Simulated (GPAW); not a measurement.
# Ni3Sn in GPAW: convergence with plane-wave cutoff (eV)

Input of the first run (plane-wave cutoff (eV) 200); the others differ in this setting and in those tied to it:

Contents of run.py:

```python
from ase import Atoms
from ase.dft.bandgap import bandgap
from ase.io import write
from ase.units import GPa
from gpaw import GPAW, PW

atoms = Atoms(['Sn', 'Ni', 'Ni', 'Ni'],
              cell=[[0.0, 2.99, 2.99],
                    [2.99, 0.0, 2.99],
                    [2.99, 2.99, 0.0]],
              scaled_positions=[[0.0, 0.0, 0.0],
                                [0.75, 0.75, 0.75],
                                [0.25, 0.25, 0.25],
                                [0.5, 0.5, 0.5]],
              pbc=True)
atoms.set_initial_magnetic_moments([0.0, 1.0, 1.0, 1.0])

calc = GPAW(mode=PW(200),
            xc='RPBE',
            kpts={'size': (5, 5, 5), 'gamma': True},
            occupations={'name': 'fermi-dirac', 'width': 0.05},
            nbands=52,
            convergence={'density': 1e-05, 'energy': 1e-05},
            maxiter=100,
            txt='gpaw.txt')
atoms.calc = calc
energy = atoms.get_potential_energy()
forces = atoms.get_forces()
stress = atoms.get_stress()
calc.write('gs.gpw')
write('result.traj', atoms)
print(f'Energy: {energy:.6f} eV')
print('Forces (eV/A):')
print(forces.round(4))
print('Stress (GPa):', (stress / GPa).round(3))
print('Moments:', calc.get_magnetic_moments().round(3))
print('Fermi level:', round(calc.get_fermi_level(), 4), 'eV')
print(f'Gap: {bandgap(calc)[0]:.4f} eV, direct: {bandgap(calc, direct=True)[0]:.4f} eV')
```

Potentials or basis: the program's PAW data sets (release 1.2.1) made for this functional, pw.

The run is started by

```console
$ OMP_NUM_THREADS=1 python run.py
```

Hardware: 1 thread of Arm Neoverse V2, with other jobs on the host.

Q: The values tried are 200, 250, 300, 350, 400, 500, 600, 800, 1000, loosest first. From which on does the energy stay within 1 meV/atom of the tightest run that finished?

A: From 600 on.

| plane-wave cutoff (eV) | energy less the tightest run, at zero smearing (meV/atom) | pressure (GPa) | SCF cycles | CPU time (s) | peak memory (GiB) |
| --- | --- | --- | --- | --- | --- |
| 200 | 859.62 | -37.78 | 17 | 18 | 0.14 |
| 250 | 400.84 | -3.83 | 18 | 21 | 0.14 |
| 300 | 271.11 | -4.81 | 18 | 32 | 0.15 |
| 350 | 146.02 | -4.50 | 17 | 30 | 0.16 |
| 400 | 62.72 | -2.27 | 18 | 33 | 0.17 |
| 500 | 6.93 | 0.81 | 17 | 57 | 0.2 |
| 600 | 0.85 | 1.39 | 17 | 60 | 0.21 |
| 800 | 0.21 | 1.44 | 18 | 100 | 0.26 |
| 1000 | 0.00 | 1.44 | 18 | 110 | 0.32 |

Against the tightest run, the pressure stays within 0.1 GPa from 600 on. The tightest run that finished is the yardstick and may itself not be fully converged.

Caveat, for the tightest run too: the k mesh is coarse (spacing up to 0.36 Å⁻¹), so the values aren't converged; the stock nickel data set gives pressures a few GPa off other programs.
